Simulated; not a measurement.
Varying the input for Cd

The reference input for the program (plane-wave DFT with PAW):

```yaml
crystal:
  lattice:
    - [1.6080291515, 0.9283960635, 2.44928741]
    - [-1.6080291515, 0.9283960635, 2.44928741]
    - [0.0, -1.856792127, 2.44928741]
  atoms:
    - { symbol: Cd, position: [0.0, 0.0, 0.0] }
basis:
  ecutwfc: 420
kpoints:
  mp_grid: { grid: [9, 9, 9] }
hamiltonian:
  xc: pbe
scf:
  occupations: { method: gaussian, width: 0.1 }
output:
  forces: true
  stress: true
  eigenvalues: true
```

Command:

```bash
dft run input.yaml --threads 1 --pin off --max-ram 1331MiB --backend cpu --events-out ev --progress --plain --runs-dir out
```

The run converges in 6 SCF iterations on 85 irreducible k-points: pressure 2.28 GPa, no gap.

Settings here are deliberately varied, not converged. Each trial's input is given as a difference from the reference's; energies are extrapolated to zero smearing where there is one, and pressure is positive in compression. Charged cells sit in a uniform background, and their pressures hang on that convention.

**Question.** Trial 1:

```diff
+total_charge: 0.1
 hamiltonian:
+  dispersion: none
+  functional: pbe
 scf:
-  occupations: { method: gaussian, width: 0.1 }
+  occupations: { method: tetrahedron }
+  algorithm: density_mixing
+  max_iter: 300
```

What happens?

**Answer.** The program refuses the input:

```text
Error: YAML parse error: error: line 16 column 3: unknown field `functional`, expected one of xc, dispersion, noncollinear_xc, pseudopotentials, hubbard, deformation_potential_offset, integrals
```

Next try, without the unknown key:

```diff
 hamiltonian:
-  functional: pbe
```

The run converges in 6 SCF iterations on 85 irreducible k-points: pressure 1.55 GPa (with the neutralising background of the charged cell), no gap. It warns that the printed bands weren't solved further after the SCF; that forces and stress under tetrahedra may miss the energy's slope.

**Question.** Trial 2:

```diff
 basis:
-  ecutwfc: 420
+  ecutwfc: "22 Ha"
 scf:
-  occupations: { method: gaussian, width: 0.1 }
+  occupations: { method: cold, width: "0.01 Ry" }
+  n_extra_bands: 8
+  max_iter: 80
+  convergence: { dr2_threshold: "1e-11 eV" }
```

What does the program give?

**Answer.** The run converges in 7 SCF iterations on 85 irreducible k-points: energy 2.13 meV per atom below the reference, pressure 2.30 GPa, no gap.

**Question.** Trial 3:

```diff
 scf:
-  occupations: { method: gaussian, width: 0.1 }
+  occupations: { method: methfessel_paxton, width: "0.02 Ry" }
```

What does the program give?

**Answer.** The run converges in 5 SCF iterations on 85 irreducible k-points: energy 0.37 meV per atom above the reference, pressure 2.25 GPa, no gap.

**Question.** Trial 4:

```diff
 output:
+  dos: { method: smearing }
```

How does this run end?

**Answer.** The run converges in 6 SCF iterations on 85 irreducible k-points: the reference's energy to 0.01 meV per atom, pressure 2.28 GPa, no gap.

**Question.** Trial 5 (left-handed cell):

```diff
 crystal:
   lattice:
-    - [1.6080291515, 0.9283960635, 2.44928741]
-    - [-1.6080291515, 0.9283960635, 2.44928741]
-    - [0.0, -1.856792127, 2.44928741]
+    - [-1.6080291515, 0.9283960635, 2.44928741]
+    - [1.6080291515, 0.9283960635, 2.44928741]
+    - [0.0, -1.856792127, 2.44928741]
 hamiltonian:
-  xc: pbe
+  xc: pbesol
+  hubbard: { sites: [{ species: Cd, l: d, u_eff: 3.0 }] }
 scf:
-  occupations: { method: gaussian, width: 0.1 }
+  occupations: { method: cold }
+  max_iter: 84
```

What does the program give?

**Answer.** The run converges in 7 SCF iterations on 85 irreducible k-points: pressure -1.42 GPa, no gap. It warns that the count of filled bands differs between k-points. Under a U the state reached may not be the lowest.

**Question.** Trial 6 (volume scaled):

```diff
 crystal:
   lattice:
-    - [1.6080291515, 0.9283960635, 2.44928741]
-    - [-1.6080291515, 0.9283960635, 2.44928741]
-    - [0.0, -1.856792127, 2.44928741]
+    - [1.5490773026, 0.8943601977, 2.3594942485]
+    - [-1.5490773026, 0.8943601977, 2.3594942485]
+    - [0.0, -1.7887203953, 2.3594942485]
 hamiltonian:
-  xc: pbe
+  xc: pw92
```

What does the program give?

**Answer.** The run converges in 6 SCF iterations on 85 irreducible k-points: pressure 1.79 GPa, no gap.

Time and hardware: 7 of the runs behind this took 1.6 to 4.6 s of wall time each (median 2.6 s), on one thread (processor not recorded). Of these: PBE single point (5 runs), 1.6 to 4.6 s each; PBEsol+U single point, 4.5 s. Each time covers all that its run computed. The program was a development build.
